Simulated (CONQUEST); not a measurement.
Runs of CONQUEST 1.3 on SiRu. The structure is cubic, space group Pm-3m (No. 221). Conventional cell: a = 2.916 Å, b = 2.916 Å, c = 2.916 Å, α = 90.00°, β = 90.00°, γ = 90.00°. Ru (site symmetry m-3m) is surrounded by 8 Si at 2.53 Å. Around Si (site symmetry m-3m) lie 8 Ru at 2.53 Å. The cell comes from a database or a generator and needn't be the stable form of this composition.

```tsv
task	level	potentials or basis	spin	cell	k mesh	smearing	other keys	gap on the mesh (eV)	pressure (GPa)	moment (μB)	largest force (eV/Å)
single point	revPBE	PseudoDojo NC PBE, DZP, grid cutoff 120 Ha	collinear, random start	atoms moved at random, drawn with an rms of 0.1 Å	7 × 7 × 7	fermi-dirac 0.027 eV	SC.AbsResidual = T; SC.LateStageReset = 10; SC.KerkerPreCondition = T	none	14.4	0.00	0.45
single point	OLYP	PseudoDojo NC PBE, SZP, multi-site functions of range 10 bohr, grid cutoff 80 Ha	collinear, ferromagnetic start	as given	8 × 8 × 8	fermi-dirac 0.05 eV	-	none	9.0	0.00	-
single point	PW91	PseudoDojo NC LDA, DZP, grid cutoff 120 Ha	off	atoms moved at random, drawn with an rms of 0.1 Å	8 × 8 × 8	methfessel-paxton of order 1 0.2 eV	-	none	10.9	-	1.04
single point	PBEsol	PseudoDojo NC PBEsol, SZ, grid cutoff 80 Ha	collinear, ferromagnetic start	as given	6 × 6 × 6	methfessel-paxton of order 1 0.05 eV	-	none	38.7	0.00	-
single point	BP86	PseudoDojo NC PBE, SZP, grid cutoff 120 Ha	off	volume scaled by 0.92	8 × 8 × 8	fermi-dirac 0.1 eV	-	none	(a)	-	-
```

Estimate the missing entries.

(a) 48.9.

Caveats: the basis of atomic orbitals isn't converged, which shifts pressures, moduli and gaps; the potentials were made for another functional, which shifts forces and pressure (some runs); the atomic basis is small (some runs); multi-site functions contract the basis, which raises the energy a little and makes forces and stress less exact (some runs); the pressure on the cell as given is tens of GPa (some runs).

A k mesh can miss the band edges, and the runs leave out spin-orbit coupling on Ru.

A gap of «none» marks a metal or a gap under the smearing width.

Runs at the PBE level aren't shown here.

Wall time of the runs: PBEsol single point, 19 s; BP86 single point, 38 s; PW91 single point, 65 s; revPBE single point, 2.6 min; OLYP single point, 4.2 min. They ran on one thread of Intel Xeon 6975P-C (Granite Rapids) or Intel Xeon Platinum 8559C (Emerald Rapids). Launch command: `Conquest`. The times give a sense of scale, and aren't a controlled comparison. The hosts were shared with other jobs, which can slow a run.
